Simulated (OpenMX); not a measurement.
# PtS2 (P-3m1) in OpenMX: equation of state

Aim: energy against volume of PtS2 in PBE, for its equilibrium volume and stiffness.

Everything below comes from runs of OpenMX 3.8.5. Logs are shortened: lines on timing, memory, paths and dates and some standing lists are left out, and cuts for length are marked.

## 1. The crystal as given

It takes space group P-3m1 (No. 164, trigonal). The conventional cell has a = 3.543 Å, b = 3.543 Å, c = 5.039 Å, α = 90.00°, β = 90.00°, γ = 120.00°. Around Pt (site symmetry -3m) lie 6 S at 2.34 Å. S (site symmetry 3m) is surrounded by 3 Pt at 2.34 Å.

## 2. Single point, PBE, 17.90 Å³/atom (volume scaled by 0.98)

PtS2.dat

```
System.CurrrentDirectory             ./
System.Name                          PtS2
DATA.PATH                            ./DFT_DATA13
level.of.stdout                      1
level.of.fileout                     0
Species.Number                       2
<Definition.of.Atomic.Species
  Pt  Pt7.0-s3p2d2f1         Pt_PBE13
  S   S7.0-s2p2d1f1          S_PBE13
Definition.of.Atomic.Species>

Atoms.Number                         3
Atoms.SpeciesAndCoordinates.Unit     FRAC
<Atoms.SpeciesAndCoordinates
    1  Pt    0.0000000000    0.0000000000    0.0000000000   8.000  8.000
    2  S     0.6666666667    0.3333333333    0.7730000000   3.000  3.000
    3  S     0.3333333333    0.6666666667    0.2270000000   3.000  3.000
Atoms.SpeciesAndCoordinates>

Atoms.UnitVectors.Unit               Ang
<Atoms.UnitVectors
     3.5194194177    0.0000000000    0.0000000000
    -1.7597097089    3.0479066223    0.0000000000
     0.0000000000    0.0000000000    5.0049815314
Atoms.UnitVectors>

scf.XcType                           GGA-PBE
scf.SpinPolarization                 off
scf.ElectronicTemperature            580.226
scf.maxIter                          100
scf.EigenvalueSolver                 band
scf.Kgrid                            9 9 5
scf.Mixing.Type                      rmm-diisk
scf.Init.Mixing.Weight               0.05
scf.Min.Mixing.Weight                0.001
scf.Max.Mixing.Weight                0.3
scf.Mixing.History                   25
scf.Mixing.StartPulay                8
scf.criterion                        1.0e-8
MD.Type                              nomd
scf.Ngrid                            36 36 60
scf.energycutoff                     400.0
```

Potentials or basis: OpenMX 2013 PBE set, Pt7.0-s3p2d2f1, S7.0-s2p2d1f1, fixed grid of 36 × 36 × 60 points.

The run is started by

```
openmx PtS2.dat -nt 1 > PtS2.std
```

PtS2.out:

```text
Required cutoff energy (Ryd) for 3D-grids = 389.4440
      Used cutoff energy (Ryd) for 3D-grids = 385.5705, 385.5705, 397.1912
  Num. of grids of a-, b-, and c-axes = 36, 36, 60

  Num.Grid1.    36
  Num.Grid2.    36
  Num.Grid3.    60

  Cell_Volume =    362.302782919708 (Bohr^3)
  GridVol     =      0.004659243608 (Bohr^3)
  Cell vectors (bohr) of the grid cell (gtv)
    gtv_a =  0.184742731620,  0.000000000000,  0.000000000000
    gtv_b = -0.092371365813,  0.159991898748,  0.000000000000
    gtv_c =  0.000000000000,  0.000000000000,  0.157634061204
    |gtv_a| =  0.184742731620
    |gtv_b| =  0.184742731622
    |gtv_c| =  0.157634061204

***********************************************************

***********************************************************
                  SCF history at MD= 1
***********************************************************

   SCF=   1  NormRD=  1.000000000000  Uele= -20.869887964219
   SCF=   2  NormRD=  2.180467586236  Uele= -21.088077674471
   SCF=   3  NormRD=  2.131037053106  Uele= -21.110779283664
   SCF=   4  NormRD=  1.117420493970  Uele= -21.612934633825
   SCF=   5  NormRD=  0.637161146414  Uele= -21.855291279118
   SCF=   6  NormRD=  0.437019317472  Uele= -21.878949330273
   SCF=   7  NormRD=  0.307554725537  Uele= -21.873580785251
   SCF=   8  NormRD=  0.216613439466  Uele= -21.869038650425
   SCF=   9  NormRD=  0.005328995591  Uele= -21.855277378104
   SCF=  10  NormRD=  0.003197922861  Uele= -21.850575278343
   SCF=  11  NormRD=  0.002411643958  Uele= -21.853350922644
   SCF=  12  NormRD=  0.000255340820  Uele= -21.852047852339
   SCF=  13  NormRD=  0.000015740267  Uele= -21.852074078657
   SCF=  14  NormRD=  0.000002485453  Uele= -21.852062644013
   SCF=  15  NormRD=  0.000000687771  Uele= -21.852063428106
   SCF=  16  NormRD=  0.000000229602  Uele= -21.852063697568
   SCF=  17  NormRD=  0.000000006150  Uele= -21.852063723669
   SCF=  18  NormRD=  0.000000000939  Uele= -21.852063724132

***********************************************************
        Total energy (Hartree) at MD = 1
***********************************************************

  Uele.        -21.852063724132

  Ukin.         41.857236545539
  UH0.       -1321.127218534121
  UH1.           0.028850385206
  Una.         -31.939333435274
  Unl.         -11.067024361058
  Uxc0.         -9.699044655538
  Uxc1.         -9.699044655538
  Ucore.      1228.987126643547
  Uhub.          0.000000000000
  Ucs.           0.000000000000
  Uzs.           0.000000000000
  Uzo.           0.000000000000
  Uef.           0.000000000000
  UvdW           0.000000000000
  Utot.       -112.658452067237

  Note:
[... 19 lines left out ...]
  (see also PRB 72, 045121(2005) for the energy contributions)

  Chemical potential (Hartree)      -0.164948339952

***********************************************************
           Eigenvalues (Hartree) of SCF KS-eq.
***********************************************************

   Chemical Potential (Hatree) =  -0.16494833995239
   Number of States            =  28.00000000000009
   Eigenvalues
              Up-spin           Down-spin

   kloop=0
   k1=  -0.44444 k2=  -0.44445 k3=  -0.40000

    1   -2.17390100326108  -2.17390100326108
    2   -2.17310664326102  -2.17310664326102
    3   -2.16354870271349  -2.16354870271349
    4   -0.68837424231756  -0.68837424231756
    5   -0.67125550821032  -0.67125550821032
    6   -0.47130588726860  -0.47130588726860
[... 12 lines left out ...]
   19    0.12810823680151   0.12810823680151
   20    0.16749254704858   0.16749254704858
   [... 46 higher levels ...]

   kloop=1
   k1=  -0.44444 k2=  -0.44445 k3=  -0.20000

    1   -2.17390226504655  -2.17390226504655
    2   -2.17310622516857  -2.17310622516857
    3   -2.16355149601652  -2.16355149601652
    4   -0.68697124957337  -0.68697124957337
    5   -0.67445140285517  -0.67445140285517
    6   -0.46680421283950  -0.46680421283950
[... 12 lines left out ...]
   19    0.12394566483526   0.12394566483526
   20    0.17938352801293   0.17938352801293
   [... 46 higher levels ...]

   [... 200 further k-points ...]

   kloop=202
   k1=   0.00000 k2=  -0.00000 k3=   0.00000

    1   -2.17270487518058  -2.17270487518058
    2   -2.17269197051502  -2.17269197051502
    3   -2.16369305120851  -2.16369305120851
    4   -0.76318740687549  -0.76318740687549
    5   -0.63929665637083  -0.63929665637083
    6   -0.45193935552821  -0.45193935552821
[... 12 lines left out ...]
   19    0.10604812386817   0.10604812386817
   20    0.10610027551292   0.10610027551292
   [... 46 higher levels ...]

***********************************************************
                   Mulliken populations
***********************************************************

  Total spin moment (muB)   0.000000000

                    Up spin      Down spin     Sum           Diff
      1   Pt      7.831002481  7.831002481  15.662004962   0.000000000
[... 39 lines left out ...]
  f5z^2-3r^2  0    0.009967985  0.009967985   0.019935971   0.000000000
  f5xz^2-xr^2 0    0.014957799  0.014957799   0.029915597   0.000000000
  f5yz^2-yr^2 0    0.014955391  0.014955391   0.029910783   0.000000000
  fzx^2-zy^2  0    0.019168222  0.019168222   0.038336443   0.000000000
  fxyz        0    0.019185644  0.019185644   0.038371287   0.000000000
  fx^3-3*xy^2 0    0.018215680  0.018215680   0.036431360   0.000000000
  f3yx^2-y^3  0    0.019562555  0.019562555   0.039125110   0.000000000
   sum over m      0.116013275  0.116013275   0.232026551   0.000000000
   sum over m+mul  0.116013275  0.116013275   0.232026551   0.000000000

    2    S          Up spin      Down spin     Sum           Diff
            multiple
  s           0    0.925370695  0.925370695   1.850741391   0.000000000
   sum over m      0.925370695  0.925370695   1.850741391   0.000000000
  s           1    0.003622477  0.003622477   0.007244954   0.000000000
   sum over m      0.003622477  0.003622477   0.007244954   0.000000000
   sum over m+mul  0.928993172  0.928993172   1.857986345   0.000000000
  px          0    0.662926934  0.662926934   1.325853867   0.000000000
  py          0    0.662917065  0.662917065   1.325834130   0.000000000
  pz          0    0.730680686  0.730680686   1.461361373   0.000000000
   sum over m      2.056524685  2.056524685   4.113049370   0.000000000
  px          1    0.002372127  0.002372127   0.004744255   0.000000000
  py          1    0.002343930  0.002343930   0.004687860   0.000000000
  pz          1    0.003445238  0.003445238   0.006890476   0.000000000
   sum over m      0.008161296  0.008161296   0.016322591   0.000000000
   sum over m+mul  2.064685981  2.064685981   4.129371961   0.000000000
  d3z^2-r^2   0    0.021643283  0.021643283   0.043286566   0.000000000
  dx^2-y^2    0    0.028267896  0.028267896   0.056535792   0.000000000
  dxy         0    0.028263356  0.028263356   0.056526713   0.000000000
  dxz         0    0.025287894  0.025287894   0.050575788   0.000000000
  dyz         0    0.025279813  0.025279813   0.050559626   0.000000000
   sum over m      0.128742242  0.128742242   0.257484484   0.000000000
   sum over m+mul  0.128742242  0.128742242   0.257484484   0.000000000
  f5z^2-3r^2  0   -0.000451903 -0.000451903  -0.000903806   0.000000000
  f5xz^2-xr^2 0   -0.009839110 -0.009839110  -0.019678221   0.000000000
  f5yz^2-yr^2 0   -0.009841929 -0.009841929  -0.019683858   0.000000000
  fzx^2-zy^2  0   -0.004014806 -0.004014806  -0.008029613   0.000000000
  fxyz        0   -0.004011574 -0.004011574  -0.008023148   0.000000000
  fx^3-3*xy^2 0   -0.009236025 -0.009236025  -0.018472050   0.000000000
  f3yx^2-y^3  0   -0.000527288 -0.000527288  -0.001054575   0.000000000
   sum over m     -0.037922635 -0.037922635  -0.075845271   0.000000000
   sum over m+mul -0.037922635 -0.037922635  -0.075845271   0.000000000

    3    S          Up spin      Down spin     Sum           Diff
            multiple
  s           0    0.925370695  0.925370695   1.850741391   0.000000000
   sum over m      0.925370695  0.925370695   1.850741391   0.000000000
  s           1    0.003622477  0.003622477   0.007244954   0.000000000
   sum over m      0.003622477  0.003622477   0.007244954   0.000000000
   sum over m+mul  0.928993172  0.928993172   1.857986345   0.000000000
  px          0    0.662926934  0.662926934   1.325853867   0.000000000
  py          0    0.662917065  0.662917065   1.325834130   0.000000000
  pz          0    0.730680686  0.730680686   1.461361373   0.000000000
   sum over m      2.056524685  2.056524685   4.113049370   0.000000000
  px          1    0.002372127  0.002372127   0.004744255   0.000000000
  py          1    0.002343930  0.002343930   0.004687860   0.000000000
  pz          1    0.003445238  0.003445238   0.006890476   0.000000000
   sum over m      0.008161296  0.008161296   0.016322591   0.000000000
   sum over m+mul  2.064685981  2.064685981   4.129371961   0.000000000
  d3z^2-r^2   0    0.021643283  0.021643283   0.043286566   0.000000000
  dx^2-y^2    0    0.028267896  0.028267896   0.056535792   0.000000000
  dxy         0    0.028263356  0.028263356   0.056526713   0.000000000
  dxz         0    0.025287894  0.025287894   0.050575788   0.000000000
  dyz         0    0.025279813  0.025279813   0.050559626   0.000000000
   sum over m      0.128742242  0.128742242   0.257484484   0.000000000
   sum over m+mul  0.128742242  0.128742242   0.257484484   0.000000000
  f5z^2-3r^2  0   -0.000451903 -0.000451903  -0.000903806   0.000000000
  f5xz^2-xr^2 0   -0.009839110 -0.009839110  -0.019678221   0.000000000
  f5yz^2-yr^2 0   -0.009841929 -0.009841929  -0.019683858   0.000000000
  fzx^2-zy^2  0   -0.004014806 -0.004014806  -0.008029613   0.000000000
  fxyz        0   -0.004011574 -0.004011574  -0.008023148   0.000000000
  fx^3-3*xy^2 0   -0.009236025 -0.009236025  -0.018472050   0.000000000
  f3yx^2-y^3  0   -0.000527288 -0.000527288  -0.001054575   0.000000000
   sum over m     -0.037922635 -0.037922635  -0.075845271   0.000000000
   sum over m+mul -0.037922635 -0.037922635  -0.075845271   0.000000000

***********************************************************
       xyz-coordinates (Ang) and forces (Hartree/Bohr)
***********************************************************

<coordinates.forces
  3
    1    Pt     0.00000   0.00000   0.00000  -0.000000000095 -0.000000000000  0.000000000003
    2     S     1.75971   1.01597   3.86885  -0.000126479670  0.000144137615 -0.038267180793
    3     S    -0.00000   2.03194   1.13613   0.000126479764 -0.000144137615  0.038267180793
coordinates.forces>

***********************************************************
       Fractional coordinates of the final structure
***********************************************************

     1     Pt     0.00000000000000   0.00000000000000   0.00000000000000
     2      S     0.66666666670000   0.33333333330000   0.77300000000000
     3      S     0.33333333330000   0.66666666670000   0.22700000000000
```

Wall time 4.8 min (1 thread of Intel Xeon Platinum 8375C at 2.90GHz (Ice Lake), shared host); peak memory 0.95 GiB.

What came out:

```yaml
Free_energy: -3065.5927 eV
Largest_force: 1.968 eV/Å
Band_gap_on_the_k_mesh: 1.05 eV, indirect (least direct gap 1.09 eV)
Mulliken_charges: Pt +0.34; S -0.17 e
```

Caveat: Mulliken charges move with the basis; spin-orbit coupling is left out, which moves the levels of the heavy elements; an odd mesh through Γ misses points on the zone boundary, where band edges often lie; the basis of atomic orbitals isn't converged, which shifts pressures, moduli and gaps; forces of over 1 eV/Å show positions far from the minimum, so gaps and moduli don't describe the material at rest.

## 3. Single point, PBE, 18.63 Å³/atom (volume scaled by 1.02)

PtS2.dat, as its differences from that of step 2:

```diff
@@ -21,5 +21,5 @@
 <Atoms.UnitVectors
-     3.5194194177    0.0000000000    0.0000000000
-    -1.7597097089    3.0479066223    0.0000000000
-     0.0000000000    0.0000000000    5.0049815314
+     3.5666655845    0.0000000000    0.0000000000
+    -1.7833327923    3.0888230030    0.0000000000
+     0.0000000000    0.0000000000    5.0721705089
 Atoms.UnitVectors>
```

Potentials or basis: OpenMX 2013 PBE set, Pt7.0-s3p2d2f1, S7.0-s2p2d1f1, fixed grid of 36 × 36 × 60 points.

The run is started by

```
openmx PtS2.dat -nt 1 > PtS2.std
```

Run time: 4 min. Hardware: 1 thread of Intel Xeon Platinum 8375C at 2.90GHz (Ice Lake), shared host; peak memory 0.92 GiB.

The run converged. Its results:

```
Free energy            : -3065.7897 eV
Largest force          : 1.298 eV/Å
Band gap on the k mesh : 1.00 eV, indirect (least direct gap 1.04 eV)
Mulliken charges       : Pt +0.34; S -0.17 e
```

Caveat: Mulliken charges move with the basis; spin-orbit coupling is left out, which moves the levels of the heavy elements; an odd mesh through Γ misses points on the zone boundary, where band edges often lie; the basis of atomic orbitals isn't converged, which shifts pressures, moduli and gaps; forces of over 1 eV/Å show positions far from the minimum, so gaps and moduli don't describe the material at rest.

## 4. Single point, PBE, 17.53 Å³/atom (volume scaled by 0.96)

PtS2.dat, as its differences from that of step 3:

```diff
@@ -21,5 +21,5 @@
 <Atoms.UnitVectors
-     3.5666655845    0.0000000000    0.0000000000
-    -1.7833327923    3.0888230030    0.0000000000
-     0.0000000000    0.0000000000    5.0721705089
+     3.4953130487    0.0000000000    0.0000000000
+    -1.7476565244    3.0270298944    0.0000000000
+     0.0000000000    0.0000000000    4.9706997601
 Atoms.UnitVectors>
```

The run is started by

```
openmx PtS2.dat -nt 1 > PtS2.std
```

Run time: 4.8 min. Hardware: 1 thread of Intel Xeon Platinum 8375C at 2.90GHz (Ice Lake), shared host; peak memory 0.99 GiB.

The run converged. Its results:

| Property | Result |
| --- | --- |
| Free energy | -3065.4538 eV |
| Largest force | 2.348 eV/Å |
| Band gap on the k mesh | 1.07 eV, indirect (least direct gap 1.11 eV) |
| Mulliken charges | Pt +0.33; S -0.17 e |

Caveat: Mulliken charges move with the basis; spin-orbit coupling is left out, which moves the levels of the heavy elements; an odd mesh through Γ misses points on the zone boundary, where band edges often lie; the basis of atomic orbitals isn't converged, which shifts pressures, moduli and gaps; forces of over 1 eV/Å show positions far from the minimum, so gaps and moduli don't describe the material at rest.

## 5. Single point, PBE, 18.99 Å³/atom (volume scaled by 1.04)

PtS2.dat, as its differences from that of step 4:

```diff
@@ -21,5 +21,5 @@
 <Atoms.UnitVectors
-     3.4953130487    0.0000000000    0.0000000000
-    -1.7476565244    3.0270298944    0.0000000000
-     0.0000000000    0.0000000000    4.9706997601
+     3.5898263996    0.0000000000    0.0000000000
+    -1.7949131998    3.1088808573    0.0000000000
+     0.0000000000    0.0000000000    5.1051076040
 Atoms.UnitVectors>
```

The run is started by

```
openmx PtS2.dat -nt 1 > PtS2.std
```

Run time: 3.9 min. Hardware: 1 thread of Intel Xeon Platinum 8375C at 2.90GHz (Ice Lake), shared host; peak memory 0.91 GiB.

Results (log left out):

```yaml
Free_energy: -3065.8525 eV
Largest_force: 1.000 eV/Å
Band_gap_on_the_k_mesh: 0.97 eV, indirect (least direct gap 1.02 eV)
Mulliken_charges: Pt +0.35; S -0.17 e
```

Caveat: Mulliken charges move with the basis; spin-orbit coupling is left out, which moves the levels of the heavy elements; an odd mesh through Γ misses points on the zone boundary, where band edges often lie; the basis of atomic orbitals isn't converged, which shifts pressures, moduli and gaps; forces of over 1 eV/Å show positions far from the minimum, so gaps and moduli don't describe the material at rest.

## 6. Single point, PBE, 17.17 Å³/atom (volume scaled by 0.94)

PtS2.dat, as its differences from that of step 5:

```diff
@@ -21,5 +21,5 @@
 <Atoms.UnitVectors
-     3.5898263996    0.0000000000    0.0000000000
-    -1.7949131998    3.1088808573    0.0000000000
-     0.0000000000    0.0000000000    5.1051076040
+     3.4708695004    0.0000000000    0.0000000000
+    -1.7354347502    3.0058611606    0.0000000000
+     0.0000000000    0.0000000000    4.9359384846
 Atoms.UnitVectors>
```

Potentials or basis: OpenMX 2013 PBE set, Pt7.0-s3p2d2f1, S7.0-s2p2d1f1, fixed grid of 36 × 36 × 60 points.

The run is started by

```
openmx PtS2.dat -nt 1 > PtS2.std
```

It took 4.4 min on 1 thread of Intel Xeon Platinum 8375C at 2.90GHz (Ice Lake), shared host; peak memory 1 GiB.

It converged, with:

| Item | Value |
| --- | --- |
| Free energy | -3065.2838 eV |
| Largest force | 2.761 eV/Å |
| Band gap on the k mesh | 1.10 eV, indirect (least direct gap 1.14 eV) |
| Mulliken charges | Pt +0.33; S -0.16 e |

Caveat: Mulliken charges move with the basis; spin-orbit coupling is left out, which moves the levels of the heavy elements; an odd mesh through Γ misses points on the zone boundary, where band edges often lie; the basis of atomic orbitals isn't converged, which shifts pressures, moduli and gaps; forces of over 1 eV/Å show positions far from the minimum, so gaps and moduli don't describe the material at rest.

## 7. Single point, PBE, 19.36 Å³/atom (volume scaled by 1.06)

PtS2.dat, as its differences from that of step 6:

```diff
@@ -21,5 +21,5 @@
 <Atoms.UnitVectors
-     3.4708695004    0.0000000000    0.0000000000
-    -1.7354347502    3.0058611606    0.0000000000
-     0.0000000000    0.0000000000    4.9359384846
+     3.6126921524    0.0000000000    0.0000000000
+    -1.8063460762    3.1286831800    0.0000000000
+     0.0000000000    0.0000000000    5.1376250896
 Atoms.UnitVectors>
```

The run is started by

```
openmx PtS2.dat -nt 1 > PtS2.std
```

It took 4 min on 1 thread of Intel Xeon Platinum 8375C at 2.90GHz (Ice Lake), shared host; peak memory 0.9 GiB.

The run converged. Its results:

- Free energy: -3065.8946 eV
- Largest force: 0.729 eV/Å
- Band gap on the k mesh: 0.95 eV, indirect (least direct gap 1.00 eV)
- Mulliken charges: Pt +0.35; S -0.17 e

Caveat: Mulliken charges move with the basis; spin-orbit coupling is left out, which moves the levels of the heavy elements; an odd mesh through Γ misses points on the zone boundary, where band edges often lie; the basis of atomic orbitals isn't converged, which shifts pressures, moduli and gaps.

## 8. Equation of state, PBE

This step only gathers the single runs of the series.

Results (log left out):

* Equilibrium volume: 20.05 Å³/atom (rough: see the caveat)
* Bulk modulus at fixed shape and positions: 126 GPa (rough)

Energy against volume, from the lowest point:
```tsv
volume (Å³/atom)	energy (meV/atom)
17.165	203.62
17.531	146.94
17.896	100.66
18.261	63.63
18.626	34.99
18.992	14.04
19.357	0.00
```

Caveat: the minimum lies near or beyond the end of the volumes run; volumes in these bases differ from converged ones by about 1 %, for some elements by several; the cell was scaled at fixed shape and fractional positions, which overstates the stiffness of a crystal with free parameters, most of all of layers and chains; the basis of atomic orbitals isn't converged, which shifts pressures, moduli and gaps. Spin-orbit coupling is left out, which matters for the levels of Pt.
